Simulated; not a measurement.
# A series in volume scale on BiF₃

All results are calculated. Periodic Kohn-Sham DFT of a crystal at fixed atoms, scaled to volume_scale times the given cell; pressure positive in compression, energy less spherical unpolarised free atoms, largest_vzz the field gradient of largest size among the nuclei.

The cell before it is scaled or strained (space group Fm-3m, No. 225):
```
CELL_PARAMETERS angstrom
0.00000 2.89270 2.89270
2.89270 0.00000 2.89270
2.89270 2.89270 0.00000
ATOMIC_POSITIONS crystal
Bi 0.00000 0.00000 0.00000
F 0.50000 0.50000 0.50000
F 0.25000 0.25000 0.25000
F 0.75000 0.75000 0.75000
```

Settings of every row: method all-electron PAW; functional LDA; relativity scalar; k mesh 8x8x8; filling fermi-dirac; smearing width 0.01 eV; nucleus gaussian.

Atom start moment: 0 on all atoms.

Limits: no spin-orbit coupling on heavy atoms.

| row | volume scale | V (Å³/atom) | pressure (GPa) |
| --- | --- | --- | --- |
| 1 | 0.94 | 11.376 | ? |
| 2 | 0.96 | 11.617 | -6.39 |
| 3 | 0.98 | 11.861 | -8.964 |
| 4 | 0.99 | 11.982 | -10.136 |
| 5 | 1 | 12.102 | -11.238 |
| 6 | 1.01 | 12.224 | -12.271 |
| 7 | 1.02 | 12.345 | -13.241 |
| 8 | 1.04 | 12.585 | -15.005 |
| 9 | 1.06 | 12.829 | -16.557 |

Question: what pressure should row 1 give?

Worked fit of pressure. Take u = (V_r/V)^(2/3) − 1 with V_r = 12.163 Å³ an atom, which is twice the finite (Eulerian) strain; such expansions in the strain, on which the Birch-Murnaghan equation of state is built, carry the rest volume and the bulk modulus. The shown rows have u = 0.03109, 0.0169, 0.01005, 0.00336, -0.00333, -0.00985, -0.02248, -0.03492. Least squares give pressure = −11.7601 + 156.131 × u + 535.56 × u² GPa; a straight line predicts inner rows, each left out in turn, worse (root mean square 0.17 against 0.0068 GPa). The rows lie off it by -0.002, 0.005, 0.001, -0.009, 0.003, 0.005, -0.006, 0.002 (root mean square 0.0048 GPa). The withheld row has u = 0.0456, so the fit gives −11.7601 + 156.131 × (0.0456) + 535.56 × (0.0456)² = -3.527 GPa.

The calculation gave -3.474 GPa. The fit lies 0.053 GPa (1.5 % of the value, 0.41 % of the column's range) below it; its largest miss of a shown row is 0.009 GPa. This row lies beyond the range of the fit.

Cost: 9 timed runs behind this (inputs of 4 atoms) took 7.4 to 22 s of wall time each (median 9.2 s), on one thread of Arm Neoverse V1 or Arm Neoverse V2. Launch command: `dft run input.yaml --threads 1 --pin off --max-ram 4096MiB --backend cpu --events-out ev --progress --plain --runs-dir out`. The hosts were shared, and the program was a development build.
